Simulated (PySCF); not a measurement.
Here is a PySCF 2.14.0 calculation.

run.py

```python
import json
import numpy as np
from pyscf.pbc import gto, scf, dft, df

cell = gto.Cell()
cell.basis = {'Ag': 'DZVP-MOLOPT-SR-GTH-q11', 'I': 'DZVP-MOLOPT-SR-GTH-q7'}
cell.pseudo = {'Ag': 'GTH-PBE-q11', 'I': 'GTH-PBE-q7'}
cell.fromfile('POSCAR', format='poscar')
cell.ke_cutoff = 77  # hartree
cell.exp_to_discard = 0.02
cell.precision = 1e-08
cell.space_group_symmetry = True
cell.symmorphic = False
cell.max_memory = 5880  # MB
cell.verbose = 4
cell.build()

res = {}
kpts = cell.make_kpts([7, 7, 7], space_group_symmetry=True, time_reversal_symmetry=True)
cell.space_group_symmetry = False  # the mesh holds the operations; no search on the supercells of the integral code
mf = dft.KRKS(cell, kpts, xc='pbesol')
mf = mf.multigrid_numint()
mf = mf.smearing(sigma=0.00183747, method='fermi')  # hartree
mf.conv_tol = 1e-07
mf.max_cycle = 60

mf.kernel()
res.update(converged=bool(mf.converged), e_tot=mf.e_tot, nelec=cell.nelectron, nao=cell.nao, mesh=list(map(int, cell.mesh)), a=cell.lattice_vectors().tolist(), coords=cell.atom_coords().tolist(),
           mo_energy=[np.real(x).tolist() for x in mf.mo_energy], mo_occ=[np.real(x).tolist() for x in mf.mo_occ])
res.update(e_free=mf.e_free, e_zero=mf.e_zero)
res.update(kpts=kpts.kpts_scaled_ibz.tolist(), weights=kpts.weights_ibz.tolist())
res['parts'] = {k: float(np.real(v)) for k, v in mf.scf_summary.items() if np.isscalar(v)}
json.dump(res, open('results.json', 'w'))
if not mf.converged:
    raise SystemExit('SCF not converged')

print('levels (eV)')
for i, kp in enumerate(res['kpts'][:40]):
    print('k %7.4f %7.4f %7.4f  ' % tuple(kp), ' '.join('%.3f' % (x * 27.211386) for x in res['mo_energy'][i][:14]))

mf = mf.to_khf()  # unfold to the whole mesh
kpts = mf.kpts
# Mulliken populations
dm, s = np.asarray(mf.make_rdm1()), np.asarray(mf.get_ovlp())
sites = cell.aoslice_by_atom()[:, 2:]
tot = np.einsum('kij,kji->i', dm, s).real / len(kpts)
res['mulliken'] = [cell.atom_charge(i) - tot[a0:a1].sum() for i, (a0, a1) in enumerate(sites)]
print('Mulliken charges', np.round(res['mulliken'], 5))

# density of states, Gaussians of 0.15 eV
e = np.asarray(mf.mo_energy).real.reshape(1, -1) * 27.211386
ef = mf.get_fermi()
ef = np.max(ef) * 27.211386
x = np.arange(-15, 10.01, 0.1) + round(ef, 1)
dos = np.exp(-((x[:, None, None] - e) / 0.15) ** 2 / 2).sum(-1).T / (0.15 * np.sqrt(2 * np.pi) * len(kpts)) * 2
res.update(dos_e=x.tolist(), dos=dos.tolist())
for a, b in zip(x[::5], dos.T[::5]):
    print('%8.2f' % a, ' '.join('%9.4f' % y for y in b))

# density on a uniform mesh
grids = dft.gen_grid.UniformGrids(cell)
grids.mesh = [25, 25, 25]
grids.build()
ni = dft.numint.KNumInt()
rho = [ni.get_rho(cell, x, grids, kpts) for x in [dm]]
np.save('rho.npy', np.reshape(rho, (-1, *grids.mesh)))
res['done'] = True
json.dump(res, open('results.json', 'w'))
```

The input POSCAR:

```
AgI
1.0
    0.0000000000      3.2365000000      3.2365000000
    3.2365000000      0.0000000000      3.2365000000
    3.2365000000      3.2365000000      0.0000000000
I Ag
1 1
Direct
    0.7500000000      0.7500000000      0.7500000000
    0.0000000000      0.0000000000      0.0000000000
```

Potentials or basis: DZVP-MOLOPT-SR/GTH-PBE (potentials made for PBE).

Launch:

```console
$ OMP_NUM_THREADS=4 python -u run.py > log
```

(1) Predict the Mulliken charges.

(2) Predict the band gap on the k mesh.

## Answers

(1) I +0.11; Ag -0.11 e.

(2) 1.17 eV, direct.

Caveat: spin-orbit coupling is left out, which moves the levels of the heavy elements; the basis of atomic orbitals isn't converged, which shifts pressures, moduli and gaps.

Time and hardware: a run of the PySCF calculation behind this (2 atoms in its input) took 8.5 min on 4 threads of Intel Xeon at 2.5 GHz (Skylake/Cascade Lake). The host was shared with other jobs.
